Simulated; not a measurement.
CuCl2: the effect of functional

Crystal: CuCl2.

```xyz
3
Lattice="4.5506 0.0000 0.0000 0.0000 4.5506 0.0000 0.0000 0.0000 4.3463" Properties=species:S:1:pos:R:3 pbc="T T T"
Cu    0.0000    0.0000    0.0000
Cl    0.0000    2.2753    0.0000
Cl    2.2753    0.0000    0.0000
```

Measurements of this composition are mostly on another form, of space group No. 12.

The cell isn't the ideal one: volume scaled by 1.02.

Alike in all runs:

| Quantity | Value |
| --- | --- |
| Program | unnamed code |
| Task | single point |
| Potentials or basis | built-in PAW |
| k mesh | 6 × 6 × 6 |
| Occupations | fermi-dirac, width 0.05 eV |
| Spin | no spin polarisation |

```csv
functional,cutoff,pressure (GPa)
LDA,420 eV (not typed: the program's choice for these potentials),-3.9
PBEsol,420 eV (not typed: the program's choice for these potentials),-2.2
r2SCAN,500 eV (not typed: the program's choice for these potentials),?
```

Q: What does the run with functional r2SCAN give?

A: Pressure -1.5 GPa.

Caveats: an odd number of electrons without spin polarisation forces a metal; a magnetic or distorted state may lie lower; the run has no spin polarisation; the PAW data sets come from PBE, with cores solved anew for the run's functional, which leaves a small shift of forces and pressure; this functional lacks dispersion, which binds the layers, so the pressure and a relaxed spacing across them are unreliable (some runs).

Runs at the PBE level aren't shown here.

Wall times with 3 atoms in the input: PBEsol single point, 3.5 s; LDA single point, 3.9 s; r2SCAN single point, 11 s. They ran on one thread of Intel Xeon at 2.3 GHz. Launch command: `dft run input.yaml --threads 1 --pin off --max-ram 3584MiB --backend cpu --events-out ev --progress --plain --runs-dir out`. This isn't a like-for-like benchmark. The hosts were shared, and the program was a development build.
